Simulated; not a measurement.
**A failing elastic run on HfS**

The calculation used DFT LDA, scalar-relativistic, plane waves, PAW.

Launched with:
```bash
dft run input.yaml --threads 1 --pin off --max-ram 3072MiB --backend cpu --events-out ev --progress --plain --runs-dir out
```

Input (bare energies are in eV):
```yaml
crystal:
  lattice:
    - [3.3357621559, 0.0, 0.0]
    - [-1.6678810779, 2.888854768, 0.0]
    - [0.0, 0.0, 3.3772987972]
  atoms:
    - { symbol: Hf, position: [0.0, 0.0, 0.0] }
    - { symbol: S, position: [0.6666666667, 0.3333333333, 0.5] }
basis:
  ecutwfc: 420
kpoints:
  mp_grid: { grid: [12, 12, 12] }
hamiltonian:
  xc: lda
scf:
  occupations: { method: fermi_dirac, width: 0.15 }
  max_iter: 80
  n_extra_bands: 0
output:
  forces: true
  stress: true
  eigenvalues: true
elastic:
  mode: relaxed_ion
  stencil: two_point
```

The program ended with:
```
Error: inconsistent input (scf.n_extra_bands, scf.occupations.method): n_bands = 16 leaves no empty band above the 16 bands per channel that the deck's 32 electrons occupy, and the occupations search for the Fermi level (a smearing at a finite width, or tetrahedra): a level found among occupied bands alone can fill a metal as an insulator; raise scf.n_extra_bands until at least 17 bands are solved
```

**Question.** What in the input causes this, and what does a sound run give?

**Answer.** The cause is no empty bands. With this input instead (crystal left out)
```yaml
basis:
  ecutwfc: 420
kpoints:
  mp_grid: { grid: [12, 12, 12] }
hamiltonian:
  xc: lda
scf:
  occupations: { method: fermi_dirac, width: 0.15 }
output:
  forces: true
  stress: true
  eigenvalues: true
elastic:
  mode: relaxed_ion
  stencil: two_point
```
the run finishes and gives the elastic coefficients (GPa; two-point stencil, strain 0.002 and ions relaxed unless stated):
| setting | C11 | C12 | C44 | C33 | C13 | C66 |
| --- | --- | --- | --- | --- | --- | --- |
| reference run | 265.2 | 104.8 | 164.3 | 322.6 | 128.2 | 80.2 |
In a metal, frequencies and elastic constants depend on the k mesh and the smearing, soft modes and shear constants most. Spin–orbit coupling is left out, which matters for heavy elements. A semilocal functional can close a gap that the real compound has.

Cost: 2 runs of about 1.3 core-minutes in all, on AMD EPYC 9R45 (Zen 5) (shared hosts).